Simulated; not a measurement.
# HfZrC2 (P4/mmm): exact exchange against the cheap answer (a further series)

How far do hybrid functionals move HfZrC2 (P4/mmm) from its cheap description, and at what price?

Program: an electronic-structure code. Level of theory: DFT at several levels, plane waves, PAW. These are calculated values, not measurements.

2 further runs of the same task are left out: 1 for a known fault of the program, 1 set aside as unsound or not needed. Runs told in other sessions of the task aren't counted.

## 1. Starting point

It takes space group P4/mmm (No. 123, tetragonal). Conventional cell: a = 3.306 Å, b = 3.306 Å, c = 4.668 Å, α = 90.00°, β = 90.00°, γ = 90.00°. C (site symmetry 4/mmm) is surrounded by 2 Hf at 2.33 Å and 4 Zr at 2.34 Å. Around C (site symmetry 4/mmm) lie 2 Zr at 2.33 Å and 4 Hf at 2.34 Å. Hf (site symmetry 4/mmm) is surrounded by 6 C at 2.33 to 2.34 Å. Zr (site symmetry 4/mmm) is surrounded by 6 C at 2.33 to 2.34 Å.

Coordinates:

```cif
data_structure
_symmetry_space_group_name_H-M 'P4/mmm'
_symmetry_Int_Tables_number 123
_cell_length_a 3.3063
_cell_length_b 3.3063
_cell_length_c 4.6679
_cell_angle_alpha 90.000
_cell_angle_beta 90.000
_cell_angle_gamma 90.000
_cell_volume 51.03
loop_
_atom_site_label
_atom_site_type_symbol
_atom_site_symmetry_multiplicity
_atom_site_Wyckoff_symbol
_atom_site_fract_x
_atom_site_fract_y
_atom_site_fract_z
_atom_site_occupancy
C1 C 1 b 0.00000 0.00000 0.50000 1
C2 C 1 c 0.50000 0.50000 0.00000 1
Hf1 Hf 1 a 0.00000 0.00000 0.00000 1
Zr1 Zr 1 d 0.50000 0.50000 0.50000 1
```

An earlier run on this cell at PBE gave 1.00 GPa at 12.757 Å³/atom (8×8×6 mesh), a metal on this mesh.

The cell stays fixed from here on.

Levels to run, all on a 6×6×4 mesh: r²SCAN50; CAM-B3LYP; PBE0 form (fraction 0.4). Hardware: 4 threads of Arm Neoverse V1, shared host.

An earlier series ran PBE on this mesh: volume 12.757 Å³/atom, pressure 0.92 GPa, a metal on this mesh.

## 2. r²SCAN50

Contents of input.yaml:

```yaml
crystal:
  lattice:
    - [3.306298817, 0.0, 0.0]
    - [0.0, 3.306298817, 0.0]
    - [0.0, 0.0, 4.6678935017]
  atoms:
    - { symbol: C, position: [0.0, 0.0, 0.5] }
    - { symbol: C, position: [0.5, 0.5, 0.0] }
    - { symbol: Hf, position: [0.0, 0.0, 0.0] }
    - { symbol: Zr, position: [0.5, 0.5, 0.5] }
basis:
  ecutwfc: 500
  ecutrho_ratio: 4
kpoints:
  mp_grid: { grid: [6, 6, 4] }
hamiltonian:
  xc: r2scan50
scf:
  occupations: { method: gaussian, width: 0.05 }
  n_extra_bands: 12
output:
  forces: true
  stress: true
  eigenvalues: true
  populations: true
  dos: { projected: true, de: 0.02 }
```

Command:

```console
$ dft run input.yaml --threads 4 --pin off --max-ram 8192MiB --backend cpu --events-out ev --progress --plain --runs-dir out
```

The log of the run:

```text
Warning: output.stress: scf.convergence.dr2_threshold = 1e-7 eV (the SCF's general default) is looser than the 4e-10 eV advised for a printed stress (1e-10 eV for each atom of the cell: 4). What an SCF threshold leaves in a stress goes as its square root, and in the free energy as the threshold itself, and one threshold admits the most on a small cell: of the crystals measured, under no hybrid functional and no lock of the moments, on runs that ended without the residual-converged pass, on stresses that held no estimate of that error, the worst erred by over 100 MPa in a component at 1e-7 eV an atom and by under 5 at 1e-10. Set scf.convergence.dr2_threshold to 4e-10 eV or tighter. The threshold is an SCF's pass mark: one that does not reach it within its budget of iterations ends unconverged, or closes short of it on a stop that the run arms, and scf.convergence.dr2_threshold's page says what that costs each kind of run
Warning: output.stress: scf.exx.energy_threshold = 1e-6 eV is looser than the 4e-8 eV advised for a stress under a hybrid functional (1e-8 eV for each atom of the cell: 4). Every SCF of the exchange loop can meet its threshold on dr2 while the loop round them stops early: no threshold on dr2 bounds what that leaves in the stress. Set scf.exx.energy_threshold to 4e-8 eV or tighter. The threshold is the loop's pass mark: a loop that does not reach it within its budget of cycles ends unconverged, and scf.exx.energy_threshold's page has the law
Warning: RAYON_NUM_THREADS=4 ignored (pool sized by the plan → 4); use --threads N
scf.n_extra_bands = 12 over 23 filled bands (N_el = 46.0): the run solves 35 bands
Engine: dft, aarch64-unknown-linux-gnu
Pseudopotentials: kind: paw
Pseudopotential: C, paw, valence charge 4, recommended cutoff 500 eV (meta_gga), C.paw
Pseudopotential: Hf, paw, valence charge 26, recommended cutoff 500 eV (meta_gga), Hf.paw
Pseudopotential: Zr, paw, valence charge 12, recommended cutoff 500 eV (meta_gga), Zr.paw
Functional definition: r2SCAN50
  parameter a = 0.5
  parameter k0 = 0.174
  parameter k1 = 0.065
  parameter a1 = 4.9479
  exchange = (1 - a)*r2scan_x(k0 = k0, k1 = k1, a1 = a1) + a*exact_x
  correlation = r2scan_c
Crystal: 4 atoms, lattice volume = 51.028 Å³
Basis set: ecut = 500 eV, 1281 PW (Γ), exchange–correlation on 100×100×144 points (64 copies of the dense FFT grid, shifted against one another)
Bands: 35, of which v1, the nominal top of the filled ones, is band 23 counted from 1 (22 counted from 0)
Symmetry: 16 space group operations
Space group: P4/mmm (ITA 123), of the structure as read, at distance tolerance 3.7e-5 Å
k-points: 30 of 144
Non-local potential: C, projectors of the file, l = 0: 2, l = 1: 2, l = 2: 1
Non-local potential: Hf, projectors of the file, l = 0: 3, l = 1: 2, l = 2: 2, l = 3: 3
Non-local potential: Zr, projectors of the file, l = 0: 3, l = 1: 2, l = 2: 2, l = 3: 2
PAW form: soft (Blöchl's): semilocal exchange-correlation on the pseudo side does not see the compensation charge
PAW frozen core: C, regenerated for the run's functional, and the local potential with it (the file was generated under x = pbe(κ = 0.804, μ = 0.2195149727645171), c = pbe(β = 0.06672455060314922))
PAW frozen core: Hf, regenerated for the run's functional, and the local potential with it (the file was generated under x = pbe(κ = 0.804, μ = 0.2195149727645171), c = pbe(β = 0.06672455060314922))
PAW frozen core: Zr, regenerated for the run's functional, and the local potential with it (the file was generated under x = pbe(κ = 0.804, μ = 0.2195149727645171), c = pbe(β = 0.06672455060314922))
PAW one-centre angular grid: C, 302 points (default); XC on 239 of its mesh's 2573 points in the sphere
PAW one-centre angular grid: Hf, 974 points (default); XC on 160 Gauss nodes
PAW one-centre angular grid: Zr, 590 points (default); XC on 160 Gauss nodes
Initial density: superposition of atomic densities (neutral atoms: chi_scale 0, normalization atom), corrected by the library's trained network
Initial wavefunctions: pseudopotential atomic-orbital guess
Functional: x = r2scan, c = r2scan; τ floored in thin density (d = 2e-4 eV/Å³), warm-up for x = 0.5 r2scan + 0.5 exact, c = r2scan; τ floored in thin density (d = 2e-4 eV/Å³)
SCF iter   1: F=—  HF=-20435.556088 eV  |F-HF|=—  |Δ(HF+E_count)|=         —  Δρ=1.13e-2  dr2=8.52e-2  dr2_τ=2.51e-1  ethr=1.77e-3  ⟨swp⟩=6.2  Hψ=4064  notcnv=0
preconditioner: auto → none  [insulator: Δε(μ)=0.130 eV  Ē_g=20.790 eV  σ=0.050 eV  W_gap=0.60  n_scr=14 (ndim 8)  ℏωp=33.7 eV  f_vac=0.000  D(μ)=0.46/eV (n_scr^D=0)]
SCF iter   2: F=—  HF=-20435.626794 eV  |F-HF|=—  |Δ(HF+E_count)|=   7.07e-2  Δρ=6.46e-3  dr2=3.87e-2  dr2_τ=6.32e-3  ethr=1.85e-4  ⟨swp⟩=4.3  Hψ=3423  notcnv=0  defer=1
SCF iter   3: F=—  HF=-20435.616773 eV  |F-HF|=—  |Δ(HF+E_count)|=   1.00e-2  Δρ=3.54e-3  dr2=4.97e-3  dr2_τ=4.38e-4  ethr=8.42e-5  ⟨swp⟩=3.5  Hψ=2564  notcnv=0  defer=1
SCF iter   4: F=—  HF=-20435.617418 eV  |F-HF|=—  |Δ(HF+E_count)|=   6.45e-4  Δρ=2.21e-3  dr2=2.79e-3  dr2_τ=2.77e-4  ethr=1.08e-5  ⟨swp⟩=3.1  Hψ=1937  notcnv=0
iter 5 solved again at ethr=2.49e-7 eV; its pass at ethr=6.07e-6 eV (dr2=1.15e-4 eV) is discarded
SCF iter   5: F=—  HF=-20435.617231 eV  |F-HF|=—  |Δ(HF+E_count)|=   1.88e-4  Δρ=6.28e-4  dr2=1.17e-4  dr2_τ=2.55e-5  ethr=2.49e-7  ⟨swp⟩=2.8  Hψ=3609  notcnv=0
SCF iter   6: F=—  HF=-20435.617261 eV  |F-HF|=—  |Δ(HF+E_count)|=   3.07e-5  Δρ=1.31e-4  dr2=8.81e-6  dr2_τ=1.47e-6  ethr=2.49e-7  ⟨swp⟩=2.9  Hψ=1801  notcnv=0
SCF iter   7: F=—  HF=-20435.617263 eV  |F-HF|=—  |Δ(HF+E_count)|=   1.39e-6  Δρ=5.67e-5  dr2=1.02e-6  dr2_τ=8.64e-8  ethr=1.91e-8  ⟨swp⟩=3.2  Hψ=2126  notcnv=0
SCF iter   8: F=—  HF=-20435.617265 eV  |F-HF|=—  |Δ(HF+E_count)|=   1.80e-6  Δρ=2.28e-5  dr2=1.66e-7  dr2_τ=7.44e-8  ethr=2.21e-9  ⟨swp⟩=4.0  Hψ=2629  notcnv=0
SCF iter   9: F=—  HF=-20435.617265 eV  |F-HF|=—  |Δ(HF+E_count)|=   9.00e-8  Δρ=1.15e-5  dr2=5.30e-8  dr2_τ=5.69e-9  ethr=3.62e-10  ⟨swp⟩=4.0  Hψ=2301  notcnv=0
[... 2 lines left out ...]
SCF 1 converged in 11 iterations: F = -20435.617265 eV  dr2 = 9.76e-11
Initial density: handed on by an earlier stage of this run
Initial wavefunctions: those handed on with the density
Functional: x = 0.5 r2scan + 0.5 exact, c = r2scan; τ floored in thin density (d = 2e-4 eV/Å³)
Frozen-core exchange: fock
[... 2 lines left out ...]
preconditioner: auto → none  [insulator: Δε(μ)=0.152 eV  Ē_g=24.963 eV  σ=0.050 eV  W_gap=0.97  n_scr=14 (ndim 8)  ℏωp=31.2 eV  f_vac=0.000  D(μ)=0.05/eV (n_scr^D=0)]
[... 6 lines left out ...]
SCF 2 converged in 7 iterations: F = -20425.246581 eV  dr2 = 4.34e-8
hybrid outer 1: dexx = +1.025e-1 eV, tail = 3.53e-1 eV
Frozen-core exchange: fock
[... 1 line left out ...]
preconditioner: auto → none  [insulator: Δε(μ)=0.202 eV  Ē_g=21.476 eV  σ=0.050 eV  W_gap=1.00  n_scr=14 (ndim 8)  ℏωp=28.5 eV  f_vac=0.000  D(μ)=0.01/eV (n_scr^D=0)]
[... 6 lines left out ...]
SCF 3 converged in 7 iterations: F = -20425.370371 eV  dr2 = 1.64e-9
  Residual-converged pass: ⟨swp⟩=2.5  Hψ=1689  notcnv=0  max |occ|·‖R‖ = 2.4e-6 eV (tolerance 2.4e-6 eV)  dr2=1.64e-9  dr2_τ=3.00e-10  dr2_onsite=4.81e-11  max |Δocc| = 3.9e-14
hybrid outer 2: dexx = +5.526e-3 eV, tail = 9.91e-3 eV, Δε = 9.55e-1 eV (about 5.15e-1 eV left of the loop's levels)
Frozen-core exchange: fock
[... 1 line left out ...]
preconditioner: auto → none  [insulator: Δε(μ)=0.181 eV  Ē_g=21.433 eV  σ=0.050 eV  W_gap=0.99  n_scr=14 (ndim 8)  ℏωp=28.5 eV  f_vac=0.000  D(μ)=0.02/eV (n_scr^D=0)]
[... 2 lines left out ...]
SCF 4 stopped early in 3 iterations: F = -20425.378136 eV  dr2 = 1.37e-4
hybrid outer 3: dexx = +9.732e-4 eV, tail = 6.80e-4 eV, Δε = 7.53e-2 eV (about 2.09e-2 eV left of the loop's levels)
Frozen-core exchange: fock
[... 1 line left out ...]
preconditioner: auto → none  [insulator: Δε(μ)=0.154 eV  Ē_g=21.425 eV  σ=0.050 eV  W_gap=0.97  n_scr=14 (ndim 8)  ℏωp=28.5 eV  f_vac=0.000  D(μ)=0.04/eV (n_scr^D=0)]
[... 18 lines left out ...]
SCF 5 converged in 16 iterations: F = -20425.371994 eV  dr2 = 2.30e-9
  Residual-converged pass: ⟨swp⟩=3.0  Hψ=2018  notcnv=0  max |occ|·‖R‖ = 2.4e-6 eV (tolerance 2.4e-6 eV)  dr2=2.30e-9  dr2_τ=3.11e-10  dr2_onsite=1.66e-10  max |Δocc| = 2.8e-12
hybrid outer 4: dexx = +1.222e-3 eV, tail = inf eV, Δε = 8.69e-2 eV (no sum)
Frozen-core exchange: fock
[... 1 line left out ...]
preconditioner: auto → none  [insulator: Δε(μ)=0.614 eV  Ē_g=24.631 eV  σ=0.050 eV  W_gap=0.50  n_scr=14 (ndim 8)  ℏωp=31.2 eV  f_vac=0.000  D(μ)=0.31/eV (n_scr^D=0)]
[... 5 lines left out ...]
SCF 6 stopped early in 6 iterations: F = -20425.385373 eV  dr2 = 3.54e-5
hybrid outer 5: dexx = +3.869e-3 eV, tail = inf eV, Δε = 7.85e-1 eV (about 5.94e-2 eV left of the loop's levels)
Frozen-core exchange: fock
[... 1 line left out ...]
preconditioner: auto → none  [insulator: Δε(μ)=0.334 eV  Ē_g=24.630 eV  σ=0.050 eV  W_gap=0.50  n_scr=14 (ndim 8)  ℏωp=31.2 eV  f_vac=0.000  D(μ)=0.31/eV (n_scr^D=0)]
[... 5 lines left out ...]
SCF iter   7: F=—  HF=-20425.385444 eV  |F-HF|=—  |Δ(HF+E_count)|=   1.80e-9  Δρ=6.69e-7  dr2=4.37e-7  dr2_τ=2.42e-11  ethr=1.00e-12  ⟨swp⟩=3.1  Hψ=2101  notcnv=0
SCF iter   8: F=—  HF=-20425.385446 eV  |F-HF|=—  |Δ(HF+E_count)|=   1.60e-6  Δρ=2.76e-5  dr2=2.85e-7  dr2_τ=9.25e-9  ethr=1.38e-12 (applied; sched 1.00e-12)  ⟨swp⟩=5.6  Hψ=3364  notcnv=0
SCF iter   9: F=—  HF=-20425.385446 eV  |F-HF|=—  |Δ(HF+E_count)|=   8.92e-8  Δρ=9.35e-7  dr2=2.43e-8  dr2_τ=3.54e-11  ethr=1.16e-12 (applied; sched 1.00e-12)  ⟨swp⟩=5.0  Hψ=2897  notcnv=0
SCF iter  10: F=—  HF=-20425.385446 eV  |F-HF|=—  |Δ(HF+E_count)|=  4.00e-11  Δρ=2.61e-7  dr2=2.42e-8  dr2_τ=2.80e-12  ethr=1.00e-12  ⟨swp⟩=2.5  Hψ=1754  notcnv=0
Mixer restart at iter 10: flushing history
SCF iter  11: F=—  HF=-20425.385446 eV  |F-HF|=—  |Δ(HF+E_count)|=   4.97e-8  Δρ=5.36e-6  dr2=3.35e-8  dr2_τ=1.14e-9  ethr=1.00e-12  ⟨swp⟩=4.3  Hψ=2406  notcnv=0
SCF iter  12: F=—  HF=-20425.385446 eV  |F-HF|=—  |Δ(HF+E_count)|=   6.63e-9  Δρ=4.20e-6  dr2=1.87e-8  dr2_τ=1.39e-9  ethr=1.07e-12 (applied; sched 1.00e-12)  ⟨swp⟩=4.6  Hψ=2659  notcnv=0
SCF iter  13: F=-20425.385446 eV  HF=-20425.385446 eV  |F-HF|=3.57e-10  |Δ(HF+E_count)|=   4.16e-9  Δρ=9.80e-7  dr2=2.16e-9  dr2_τ=2.93e-11  ethr=1.00e-12  ⟨swp⟩=4.0  Hψ=2245  notcnv=0
SCF 7 converged in 13 iterations: F = -20425.385446 eV  dr2 = 2.16e-9
  Residual-converged pass: ⟨swp⟩=2.3  Hψ=1595  notcnv=0  max |occ|·‖R‖ = 2.4e-6 eV (tolerance 2.4e-6 eV)  dr2=2.16e-9  dr2_τ=2.92e-11  dr2_onsite=7.67e-12  max |Δocc| = 2.4e-13
hybrid outer 6: dexx = +1.398e-5 eV, tail = inf eV, Δε = 7.86e-3 eV (about 3.88e-4 eV left of the loop's levels)
Frozen-core exchange: fock
SCF iter   1: F=—  HF=-20425.385446 eV  |F-HF|=—  |Δ(HF+E_count)|=         —  Δρ=1.71e-6  dr2=2.88e-9  dr2_τ=1.05e-10  ethr=6.34e-10  ⟨swp⟩=4.7  Hψ=2504  notcnv=0
preconditioner: auto → none  [insulator: Δε(μ)=0.333 eV  Ē_g=24.630 eV  σ=0.050 eV  W_gap=0.50  n_scr=14 (ndim 8)  ℏωp=31.2 eV  f_vac=0.000  D(μ)=0.31/eV (n_scr^D=0)]
SCF iter   2: F=-20425.385446 eV  HF=-20425.385446 eV  |F-HF|=2.11e-10  |Δ(HF+E_count)|=   1.52e-9  Δρ=9.95e-7  dr2=7.17e-10  dr2_τ=4.97e-11  ethr=3.99e-12  ⟨swp⟩=3.6  Hψ=2007  notcnv=0
SCF 8 converged in 2 iterations: F = -20425.385446 eV  dr2 = 7.17e-10
  Residual-converged pass: ⟨swp⟩=2.8  Hψ=1947  notcnv=0  max |occ|·‖R‖ = 2.4e-6 eV (tolerance 2.4e-6 eV)  dr2=7.18e-10  dr2_τ=4.99e-11  dr2_onsite=8.50e-12  max |Δocc| = 4.0e-13
hybrid outer 7: dexx = +2.512e-9 eV, tail = 1.63e-9 eV, Δε = 7.04e-5 eV (about 3.04e-5 eV left of the loop's levels), ΔF = 6.31e-30 eV/Å (tail inf)
hybrid SCF converged: 7 outer / 54 inner (+11 warm-up), last move |dexx| = 2.51e-9 eV, tail = 1.63e-9 eV
Stability not checked: this state was not tested for a lower state beside it, because the functional holds exact exchange (a hybrid, or Hartree-Fock), whose exchange loop this test does not read (fock_operator; see scf.lower_state_search)
Free energy (F): -20425.385446 eV
Frozen-core exchange: fock
Harris-Foulkes:  -20425.385446 eV  (|F-HF|=2.11e-10)
Internal energy: -20425.385054 eV  (E = F + TS)
E sigma→0 (E₀):  -20425.385250 eV
Entropy (-TS):   -0.000392 eV (-0.098 meV/atom)
Fermi energy:    16.564481 eV
--- Per-component energies (eV) ---
  E_band       = -232.052675
  E_kinetic    = 925.367449
  E_local      = -6258.355042  (includes V_loc(G=0)·N_el)
  E_nonlocal   = -1148.563047
  E_hartree    = 2854.506625
  E_xc         = -291.857046
  E_vxc        = -332.230423  (∫ρ·V_xc dr)
  E_exx        = -367.429492  (= α·E_x^exact, valence–valence)
  E_paw        = -9963.285389  (= ΣΔE_a)
  E_vpaw       = 1597.094418  (= ΣTr[D̂ρ^β])
  E_aug_tail   = 0.000016  (compensation charges beyond the density's cutoff)
  E_vtau       = 10.479729  (kinetic-family band-sum trace: ∫τ·v_τ [+ j·A + Jᵃ·Aᵃ] dr)
  E_ewald      = -6177.388548
  E_core_change = 1.619419  (= ΣΔE_core)
  E_smearing   = -0.000392  (= −TS)
  E_closure    = 0.000001  (closes the sum)
  Σ components = -20425.385446   (vs F -20425.385446, Δ=-3.64e-12)
--- Forces (eV/Å), atoms counted from 1 ---
  atom   1  C     -0.00000000    -0.00000000     0.00000000
  atom   2  C      0.00000000    -0.00000000     0.00000000
  atom   3  Hf     0.00000000     0.00000000     0.00000000
  atom   4  Zr     0.00000000    -0.00000000     0.00000000
  max |Σ_I F_I| component: 2.03e-29 eV/Å
--- Stress (GPa, compression-positive) ---
       -2.461120       0.000000       0.000000
        0.000000      -2.461120       0.000000
        0.000000       0.000000      -1.338527
  P = ⅓ Tr σ = -2.0869 GPa (-20.869 kbar)
--- Band table (eV; the first three rows and the last of 30) ---
  k-point 0: bands = ["-52.2785", "-39.2979", "-18.0812", "-17.8057", "-17.8057", "-14.4120", "-14.1405", "-14.1405", "-1.6750", "-1.6730", "-1.6730", "-1.6679", "-1.6482", "-1.6443", "-1.6443", "1.0058", "2.8966", "12.7158", "15.2441", "16.1010", "16.1010", "18.4358", "18.5647", "18.5647", "20.3594", "20.3594", "20.3883", "21.9811", "22.0784", "24.3414", "26.4804", "26.4804", "26.8432", "28.9326", "29.7300"]
  k-point 1: bands = ["-52.2784", "-39.2981", "-18.0654", "-17.8022", "-17.8022", "-14.4632", "-14.1434", "-14.1434", "-1.6753", "-1.6742", "-1.6729", "-1.6729", "-1.6485", "-1.6441", "-1.6441", "1.5871", "3.0647", "11.8056", "14.4056", "15.7975", "15.8792", "15.8792", "17.3526", "17.3526", "19.5427", "22.2526", "22.3378", "22.3378", "23.9824", "24.7332", "26.4190", "26.4190", "28.0538", "28.7749", "31.6211"]
  k-point 2: bands = ["-52.2786", "-39.2988", "-18.0519", "-17.7976", "-17.7976", "-14.5172", "-14.1456", "-14.1456", "-1.6802", "-1.6758", "-1.6728", "-1.6728", "-1.6487", "-1.6437", "-1.6437", "2.5762", "2.8878", "11.5739", "11.7107", "15.7570", "15.7570", "15.9703", "15.9703", "17.7201", "18.0130", "22.7019", "23.4453", "24.7672", "24.7672", "25.2654", "25.2654", "26.5136", "26.6046", "32.2268", "32.4982"]
  k-point 29: bands = ["-52.2439", "-39.2084", "-18.1753", "-18.1753", "-17.9547", "-14.6423", "-14.6423", "-14.3736", "-1.6687", "-1.6687", "-1.6675", "-1.6627", "-1.6530", "-1.6503", "-1.6503", "3.7305", "3.8548", "12.3578", "12.5315", "12.5315", "12.7125", "12.9720", "12.9720", "22.9049", "22.9049", "23.1798", "23.1798", "25.9965", "26.7928", "26.9950", "27.0229", "27.2338", "28.1863", "34.2615", "34.3531"]
--- Löwdin populations: 4 sites ---
  site symbol       q [e]
     0      C      4.9013
     1      C      4.9014
     2     Hf     25.0510
     3     Zr     11.0110
  spilling = 0.002940 (of n_electrons = 46.000000)
```

Wall time 71 s (4 threads of Arm Neoverse V1, shared host); peak memory 2.7 GiB.

Read off: volume 12.757 Å³/atom, pressure -2.09 GPa, metallic.

The density of states, summed over windows 1 eV wide (Fermi level at zero):

```tsv
from	to	total	C 2p	Zr 4d	Hf 5d
-7	-6	0.77	0.38	0.13	0.13
-6	-5	1.70	0.92	0.25	0.27
-5	-4	1.24	0.75	0.19	0.15
-4	-3	4.54	2.57	0.90	0.86
-3	-2	2.29	1.30	0.44	0.45
-2	-1	1.09	0.68	0.19	0.17
-1	0	0.24	0.16	0.04	0.03
0	1	0.06	0.04	0.01	0.01
1	2	0.12	0.06	0.03	0.02
2	3	0.35	0.12	0.12	0.10
3	4	0.61	0.15	0.23	0.20
4	5	0.96	0.19	0.40	0.32
5	6	1.35	0.22	0.61	0.42
```

(Continued in part 2 of 3.)
